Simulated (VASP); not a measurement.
A run of VASP 6.6.1 is set up as follows.

POSCAR

```
SrAlSi
1.0
    4.2497802178      0.0000000000      0.0000000000
   -2.1248901089      3.6804176291      0.0000000000
    0.0000000000      0.0000000000      4.7794960900
Sr Si Al
1 1 1
Cartesian
    0.0000000000      0.0000000000      0.0000000000
   -0.0000000002      2.4536117529      2.3897480450
    2.1248901091      1.2268058762      2.3897480450
```

The input INCAR.step1:

```
SYSTEM = SrAlSi
ALGO = Normal
EDIFF = 1E-5
ENCUT = 520
GGA = PE
ISIF = 2
ISMEAR = -1
LASPH = .True.
LCHARG = .False.
LREAL = .False.
LWAVE = .True.
NELM = 100
PREC = Accurate
SIGMA = 0.02
```

The input INCAR.step2:

```
SYSTEM = SrAlSi
ALGO = Normal
EDIFF = 1E-7
ENCUT = 520
ISIF = 2
ISMEAR = -1
ISTART = 1
LASPH = .True.
LCHARG = .False.
LREAL = .False.
LWAVE = .False.
METAGGA = MBJ
NELM = 100
PREC = Accurate
SIGMA = 0.02
```

The input KPOINTS:

```
k-points
0
Gamma
  7 7 6
  0 0 0
```

The input KPOINTS_OPT:

```
path GMKGALHA,LM,KH
15
line-mode
reciprocal
 0.0000000000  0.0000000000  0.0000000000  G
 0.5000000000  0.0000000000  0.0000000000  M

 0.5000000000  0.0000000000  0.0000000000  M
 0.3333333333  0.3333333333  0.0000000000  K

 0.3333333333  0.3333333333  0.0000000000  K
 0.0000000000  0.0000000000  0.0000000000  G

 0.0000000000  0.0000000000  0.0000000000  G
 0.0000000000  0.0000000000  0.5000000000  A

 0.0000000000  0.0000000000  0.5000000000  A
 0.5000000000  0.0000000000  0.5000000000  L

 0.5000000000  0.0000000000  0.5000000000  L
 0.3333333333  0.3333333333  0.5000000000  H

 0.3333333333  0.3333333333  0.5000000000  H
 0.0000000000  0.0000000000  0.5000000000  A

 0.5000000000  0.0000000000  0.5000000000  L
 0.5000000000  0.0000000000  0.0000000000  M

 0.3333333333  0.3333333333  0.0000000000  K
 0.3333333333  0.3333333333  0.5000000000  H
```

Potentials or basis: VASP PAW PBE potentials, release 64 (Sr_sv, Si, Al).

Launch:

```console
$ cat potpaw_PBE.64/Sr_sv/POTCAR potpaw_PBE.64/Si/POTCAR potpaw_PBE.64/Al/POTCAR > POTCAR
$ cp INCAR.step1 INCAR
$ mpirun -np 1 vasp_std > vasp.out
$ cp INCAR.step2 INCAR
$ mpirun -np 1 vasp_std > vasp.out
```

Q: Estimate the band gap along the path.

A: None (metal or under the smearing width).

Levels at the corners of the path, in eV from the Fermi level:
```tsv
point	band 7	band 8	band 9	band 10	band 11	band 12
Γ	-1.63	-1.63	-0.33	0.97	2.53	2.53
M	-2.42	-1.67	-0.54	1.32	2.69	2.76
M	-2.42	-1.67	-0.54	1.32	2.69	2.76
K	-4.35	-1.24	-0.17	1.94	2.50	3.17
K	-4.35	-1.24	-0.17	1.94	2.50	3.17
Γ	-1.63	-1.63	-0.33	0.97	2.53	2.53
Γ	-1.63	-1.63	-0.33	0.97	2.53	2.53
A	-1.31	-1.31	1.25	1.25	1.52	2.37
A	-1.31	-1.31	1.25	1.25	1.52	2.37
L	-2.74	-2.01	-1.22	0.93	3.51	4.67
L	-2.74	-2.01	-1.22	0.93	3.51	4.67
H	-3.67	-1.76	-0.89	2.21	3.90	4.47
H	-3.67	-1.76	-0.89	2.21	3.90	4.47
A	-1.31	-1.31	1.25	1.25	1.52	2.37
L	-2.74	-2.01	-1.22	0.93	3.51	4.67
M	-2.42	-1.67	-0.54	1.32	2.69	2.76
K	-4.35	-1.24	-0.17	1.94	2.50	3.17
H	-3.67	-1.76	-0.89	2.21	3.90	4.47
```

Run time: the TB-mBJ band structure behind this (3 atoms in its input) took 2.4 min (wall time) on one MPI rank of AMD EPYC 7R13 (Zen 3). The host was shared with other jobs.
